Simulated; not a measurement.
# CsI: properties at the relaxed cell

An exercise on one series of results from a longer session: the logs are not shown, and one member is left open.

Computed with an electronic-structure code (DFT PBE, scalar-relativistic, plane waves, PAW, unless a step's input says otherwise).

1 further run of the same task is left out (set aside as unsound or not needed).

### The system as given

The structure is cubic, space group Fm-3m (No. 225). Conventional cell: a = 7.855 Å, b = 7.855 Å, c = 7.855 Å, α = 90.00°, β = 90.00°, γ = 90.00°. Around Cs (site symmetry m-3m) lie 6 I at 3.93 Å. I (site symmetry m-3m) has 6 Cs at 3.93 Å as nearest neighbours.

As a file:

```xyz
2
Lattice="0.0000 3.9273 3.9273 3.9273 0.0000 3.9273 3.9273 3.9273 0.0000" Properties=species:S:1:pos:R:3 pbc="T T T"
Cs    0.0000    0.0000    0.0000
I     3.9273    3.9273    3.9273
```

It goes back to an entry of the Materials Project, which need not be the stable form.

This cell was relaxed beforehand with the same method: volume 60.58 Å³/atom, gap on the mesh 3.87 eV.

The first run:

The input, input.yaml:

```yaml
crystal:
  lattice:
    - [0.0, 3.9273386023, 3.9273386023]
    - [3.9273386023, 0.0, 3.9273386023]
    - [3.9273386023, 3.9273386023, 0.0]
  atoms:
    - { symbol: Cs, position: [0.0, 0.0, 0.0] }
    - { symbol: I, position: [0.5, 0.5, 0.5] }
basis:
  ecutwfc: 420
kpoints:
  mp_grid: { grid: [6, 6, 6] }
  band_path:
    path:
      - [[0.0, 0.0, 0.0], [0.5, 0.0, 0.5], [0.625, 0.25, 0.625]]
      - [[0.375, 0.375, 0.75], [0.0, 0.0, 0.0], [0.5, 0.5, 0.5], [0.5, 0.25, 0.75], [0.5, 0.0, 0.5]]
    npoints: 14
hamiltonian:
  xc: pbe
scf:
  occupations: { method: gaussian, width: 0.02 }
  n_extra_bands: 6
output:
  forces: true
  stress: true
  eigenvalues: true
  populations: true
  dos: { projected: true, de: 0.02, nscf_kmesh: { grid: [9, 9, 9] } }
  bader: true
  write_density: true
  write_potential: true
  elf: true
  volumetric_format: npy
```

On the command line:

```console
> dft run input.yaml --threads 1 --pin off --max-ram 2560MiB --backend cpu --events-out ev --progress --plain --runs-dir out
```

Among the steps run: Bands, states and charges; Seeking the band edges over the whole zone; Levels beside the edges; Back to the database's cell; Point at V/V0 = 0.97; Point at V/V0 = 1.03; The cell scaled to 0.94 of its volume; Point at V/V0 = 1.06; The cell scaled to 0.91 of its volume; Point at V/V0 = 1.10; The cell scaled to 0.88 of its volume.

One of the session's tables, all rows but one given; the rest of the session is left out.

It belongs to the step «Energy against volume». 

| volume (Å³/atom) | energy above the lowest point (meV/atom) | pressure (GPa) | gap on the mesh (eV) |
| --- | --- | --- | --- |
| 53.306 | 29.3 | 1.47 | 4.15 |
| 55.123 | 15.4 | 1.00 | 4.07 |
| 56.941 | ? | ? | ? |
| 58.758 | 1.5 | 0.27 | 3.93 |
| 60.575 | 0.0 | 0.00 | 3.87 |
| 62.392 | 1.3 | -0.22 | 3.81 |
| 64.210 | 4.9 | -0.41 | 3.75 |
| 66.633 | 12.8 | -0.61 | 3.68 |

Estimate the missing values for volume (Å³/atom) = 56.941.

Worked estimate for «energy above the lowest point (meV/atom)». A straight line through the neighbours (55.123, 15.4) and (58.758, 1.5) gives 15.4 + (1.5 − 15.4) × (56.941 − 55.123) / (58.758 − 55.123) = 8.4; a parabola fitted to 4 rows on both sides gives 6.4.

**Answer.** energy above the lowest point (meV/atom): 6.4; pressure (GPa): 0.60; gap on the mesh (eV): 4.00. In «energy above the lowest point (meV/atom)» the line misses by +2.0 and the parabola by 0.0.

Cost: 13 of the runs behind this (inputs of 2 atoms) needed 2.4 to 32 s of wall time each (median 3.2 s), on one thread (processor not recorded). For example: PBE single point (9 runs), 2.4 to 18 s each; PBE cell relaxation, 11 s. Each time covers all that its run computed. The program was a development build.
